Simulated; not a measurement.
## Sr₂MgMoO₆, single run

Run with:

```bash
dft run input.yaml --threads 1 --pin off --max-ram 2560MiB --backend cpu --events-out ev --progress --plain --runs-dir out
```

Input:

```yaml
crystal:
  lattice:
    - [0.00037, 5.561162, 0.0]
    - [5.561702, 0.0, 0.0]
    - [2.779122, 2.779942, -3.956053]
  atoms:
    - { symbol: Sr, position: [0.2477, 0.7505, 0.5028], spin: 0.2 }
    - { symbol: Sr, position: [0.7523, 0.2495, 0.4972], spin: 0.2 }
    - { symbol: Mo, position: [0.0, 0.0, 0.0], spin: 0.2 }
    - { symbol: Mg, position: [0.5, 0.5, 0.0], spin: 0.2 }
    - { symbol: O, position: [0.25133, 0.23293, 0.51034], spin: 0.2 }
    - { symbol: O, position: [0.74867, 0.76707, 0.48966], spin: 0.2 }
    - { symbol: O, position: [0.20984, 0.26875, 0.009], spin: 0.2 }
    - { symbol: O, position: [0.79016, 0.73125, 0.991], spin: 0.2 }
    - { symbol: O, position: [0.27428, 0.78411, 0.98446], spin: 0.2 }
    - { symbol: O, position: [0.72572, 0.21589, 0.01554], spin: 0.2 }
kpoints:
  mp_grid: { grid: [4, 4, 5], shift: [0.0, 0.0, 0.0] }
magnetization:
  spin_polarized: true
scf:
  occupations: { method: fermi_dirac }
hamiltonian:
  pseudopotentials: { kind: paw }
  xc: pbe
basis:
  ecutwfc: 420
output:
  forces: true
  stress: true
  eigenvalues: true
```

Origin of the cell: a database entry, scaled a little.

The smearing width isn't typed, so it takes its default of 0.1 eV.

Output (shortened):

```
Pseudopotentials: kind: paw
Pseudopotential: Sr, paw, valence charge 10, recommended cutoff 420 eV (normal), Sr.paw
Pseudopotential: Mo, paw, valence charge 14, recommended cutoff 420 eV (normal), Mo.paw
Pseudopotential: Mg, paw, valence charge 10, recommended cutoff 420 eV (normal), Mg.paw
Pseudopotential: O, paw, valence charge 6, recommended cutoff 420 eV (normal), O.paw
Functional definition: PBE
  exchange = pbe_x(kappa = kappa, mu = beta*pi^2/3)
  correlation = pbe_c(beta = beta)
Crystal: 10 atoms, lattice volume = 122.359 Å³
Basis set: ecut = 420 eV, 2421 PW (Γ), exchange–correlation on 80×80×80 points (8 copies of the dense FFT grid, shifted against one another)
Bands: 51, of which v1, the nominal top of the filled ones, is band 40 counted from 1 (39 counted from 0)
Symmetry: 2 space group operations
[… 12 lines left out …]
Initial density: superposition of atomic densities (chi_scale 0.1, normalization cell, long waves kept (reshape's long-wave potential 0.01 eV rms))
Starting moments: Σ|m| = 2 μB on 10 of 10 sites
Functional: x = pbe(κ = 0.804, μ = 0.219515), c = pbe(β = 0.066725)
SCF iter   1: F=—  HF=-17373.863780 eV  Δρ=4.60e-2  dr2=1.62e1  dr2_m=3.16e-1  M=0.000 μB ∫|m|=0.119 μB
SCF iter   2: F=—  HF=-17376.990390 eV  Δρ=3.13e-2  dr2=6.54e0  dr2_m=1.59e-1  M=0.000 μB ∫|m|=0.095 μB  defer=168
SCF iter   3: F=—  HF=-17383.875337 eV  Δρ=9.07e-3  dr2=1.99e-1  dr2_m=5.35e-3  M=0.000 μB ∫|m|=0.034 μB  defer=205
SCF iter   4: F=—  HF=-17384.169959 eV  Δρ=3.34e-3  dr2=3.11e-2  dr2_m=2.37e-4  M=0.000 μB ∫|m|=0.012 μB  defer=207
SCF iter   5: F=—  HF=-17384.201209 eV  Δρ=6.45e-4  dr2=2.36e-3  dr2_m=7.38e-6  M=-0.000 μB ∫|m|=0.002 μB  defer=207
SCF iter   6: F=—  HF=-17384.202897 eV  Δρ=1.81e-4  dr2=1.68e-4  dr2_m=7.09e-7  M=0.000 μB ∫|m|=0.001 μB  defer=207
SCF iter   7: F=—  HF=-17384.203088 eV  Δρ=7.10e-5  dr2=3.33e-5  dr2_m=2.41e-9  M=-0.000 μB ∫|m|=0.000 μB  defer=207
SCF iter   8: F=—  HF=-17384.203018 eV  Δρ=2.94e-5  dr2=3.64e-6  dr2_m=2.86e-9  M=-0.000 μB ∫|m|=0.000 μB  defer=207
SCF iter   9: F=—  HF=-17384.203019 eV  Δρ=1.54e-5  dr2=1.15e-6  dr2_m=5.42e-11  M=-0.000 μB ∫|m|=0.000 μB  defer=207
SCF iter  10: F=—  HF=-17384.203019 eV  Δρ=3.96e-6  dr2=1.23e-7  dr2_m=1.76e-11  M=0.000 μB ∫|m|=0.000 μB  defer=207
SCF iter  11: F=—  HF=-17384.203019 eV  Δρ=8.35e-7  dr2=2.65e-9  dr2_m=2.34e-12  M=0.000 μB ∫|m|=0.000 μB  defer=207
SCF iter  12: F=-17384.203019 eV  HF=-17384.203019 eV  Δρ=2.08e-7  dr2=2.01e-10  dr2_m=3.93e-13  M=-0.000 μB ∫|m|=0.000 μB
WARN: the starting moments were not kept: the SCF closed with an absolute magnetisation of 8.4e-7 μB, where they sum to 2 μB in size (10 sites). That is at most 0.1 of that sum. Measured as d […]
SCF 1 converged in 12 iterations: F = -17384.203019 eV  dr2 = 2.01e-10
SCF converged after 12 iterations
Magnetization: -0.0000 μB (40.0000 up, 40.0000 down)
Absolute magnetization: 0.0000 μB (∫|ρ↑−ρ↓|, with the PAW one-centre terms)
Spin contamination: 0.0000 ħ² per cell (⟨S²⟩ above its minimum at these occupations)
Per-site moments (μB) at R_I (Å): [(6.131e-9, 1.067816), (6.131e-9, 1.067816), (9.016e-8, 0.796868), (4.225e-9, 0.830319), (-6.240e-8, 0.799657), (-6.240e-8, 0.799657), (-6.666e-8, 0.796868), […]
Free energy (F): -17384.203019 eV
Harris-Foulkes:  -17384.203019 eV  (|F-HF|=1.27e-10)
Internal energy: -17384.202989 eV  (E = F + TS)
E sigma→0 (E₀):  -17384.203004 eV
Entropy (-TS):   -0.000030 eV (-0.003 meV/atom)
Fermi energy:    10.437480 eV
--- Per-component energies (eV) ---
  E_band       = -552.516004
  E_kinetic    = 2064.552038
  E_local      = -5677.278317  (includes V_loc(G=0)·N_el)
  E_nonlocal   = 923.638165
  E_hartree    = 1880.959518
  E_xc         = -1007.853885
  E_vxc        = -1163.384518  (∫ρ·V_xc dr)
  E_paw        = -9827.855648  (= ΣΔE_a)
  E_vpaw       = -461.977042  (= ΣTr[D̂ρ^β])
  E_aug_tail   = 0.014611  (compensation charges beyond the density's cutoff)
  E_ewald      = -5740.379470
  E_smearing   = -0.000030  (= −TS)
  Σ components = -17384.203019   (vs F -17384.203019, Δ=0.00e0)
--- Forces (eV/Å), atoms counted from 1 ---
  atom   1  Sr     0.067058     0.090838     0.015196
  atom   2  Sr    -0.067058    -0.090838    -0.015196
  atom   3  Mo     0.000000     0.000000     0.000000
  atom   4  Mg     0.000000     0.000000     0.000000
  atom   5  O      0.724407    -0.318526    -0.740544
  atom   6  O     -0.724407     0.318526     0.740544
  atom   7  O     -0.634238    -0.224754     0.332353
  atom   8  O      0.634238     0.224754    -0.332353
  atom   9  O      0.853775    -0.288986    -0.741477
  atom  10  O     -0.853775     0.288986     0.741477
  max |Σ_I F_I| component: 0.00e0 eV/Å
--- Stress (GPa, compression-positive) ---
        2.195186       0.020387       1.779471
        0.020387       3.815609      -0.533382
        1.779471      -0.533382       3.024228
  P = ⅓ Tr σ = 3.0117 GPa (30.117 kbar)
```

Caveats: a starting moment was lost.

The run took 52 s on 1 thread of Arm Neoverse V1, on a shared host, peak memory 0.66 GiB, from the program's own first density.
